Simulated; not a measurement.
## Two states of VPbO$_{3}$

```xyz
10
Lattice="3.8168 0.0000 4.7100 0.0000 3.8168 0.0000 3.8168 0.0000 -4.7100" Properties=species:S:1:pos:R:3 pbc="T T T"
Pb    0.0000    0.0000    0.0000
Pb    3.8168    0.0000    0.0000
V     1.9084    1.9084   -2.0375
V     5.7251    1.9084   -2.0375
O     1.9084    1.9084    0.9900
O     5.7251    1.9084    0.9900
O     1.9084    0.0000   -1.4530
O     5.7251    0.0000   -1.4530
O     3.8168    1.9084   -1.4530
O     3.8168    1.9084    3.2569
```

Method: r2SCAN, with U_eff = 3.6 eV on V d (atomic projectors); PAW, plane waves to 500 eV, 3×5×3 Γ-centred mesh, fermi-dirac occupations (width 0.1 eV), atoms fixed.

State A: V3 up, V4 up (collinear spin). State B: V3 up, V4 down (collinear spin).

Which state is lower, and how do they differ?

State B is lower by 1.0 meV an atom at zero smearing.

```json
{"state": "A", "free energy (meV/atom)": "1.0", "largest moment in a small sphere (μB)": "0.81", "net moment (μB/cell)": "2.00", "gap on mesh (eV)": "1.50", "pressure (GPa)": "-1.2", "largest force (eV/Å)": "1.05"}
{"state": "B", "free energy (meV/atom)": "0.0", "largest moment in a small sphere (μB)": "0.81", "net moment (μB/cell)": "0.00", "gap on mesh (eV)": "1.85", "pressure (GPa)": "-1.3", "largest force (eV/Å)": "1.03"}
```

Origin: a database entry at a rescaled volume. Caveats: no spin-orbit coupling, which can shift this gap by tenths of an eV; an odd or shifted mesh can miss the band edges, so this level's true gap may be smaller.

Of two timed runs behind this (inputs of 10 atoms), the shorter took 43 s of wall time and the longer 66 s, on 2 threads (processor not recorded). The program was a development build.
